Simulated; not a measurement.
**Cost of a DFT run on NaBH₄**

```yaml
crystal:
  lattice:
    - [4.27632389, 0.0, 0.0]
    - [0.0, 4.27632389, 0.0]
    - [0.0, 0.0, 5.79882743]
  atoms:
    - { symbol: Na, position: [0.5, 0.5, 0.5] }
    - { symbol: Na, position: [0.0, 0.0, 0.0] }
    - { symbol: B, position: [0.5, 0.5, 0.0] }
    - { symbol: B, position: [0.0, 0.0, 0.5] }
    - { symbol: H, position: [0.99141903, 0.23321254, 0.37927869] }
    - { symbol: H, position: [0.00858097, 0.76678746, 0.37927869] }
    - { symbol: H, position: [0.23321254, 0.00858097, 0.62072131] }
    - { symbol: H, position: [0.49141903, 0.26678746, 0.12072131] }
    - { symbol: H, position: [0.26678746, 0.50858097, 0.87927869] }
    - { symbol: H, position: [0.76678746, 0.99141903, 0.62072131] }
    - { symbol: H, position: [0.73321254, 0.49141903, 0.87927869] }
    - { symbol: H, position: [0.50858097, 0.73321254, 0.12072131] }
kpoints:
  mp_grid: { grid: [7, 7, 5] }
scf:
  occupations: { method: fermi_dirac, width: 0.02 }
hamiltonian:
  xc: r2scan
  pseudopotentials: { kind: paw }
output:
  forces: true
  stress: true
  populations: true
  efg:
    quadrupole_moments_barn: { Na: 0.104, B: 0.04059, H: 0.00285783 }
    contact_densities: true
```

```sh
dft run input.yaml --threads 1 --pin off --max-ram 2560MiB --backend cpu --events-out ev --progress --plain --runs-dir out
```

It runs on 1 thread of Arm Neoverse V2 (aarch64; 8 cores open to the job, memory cap 2.5 GiB, no GPU), a shared host with a load of 0.8 a core.

Problem. Estimate the wall time and the peak memory.

Solution. About 23 s of wall time (23 s of CPU time) and 0.5 GiB. The run holds 32 valence electrons in 28 bands, about 2701 plane waves a k-point and 30 irreducible k-points, and took 6 SCF iterations. Times on a shared host vary by tens of per cent.
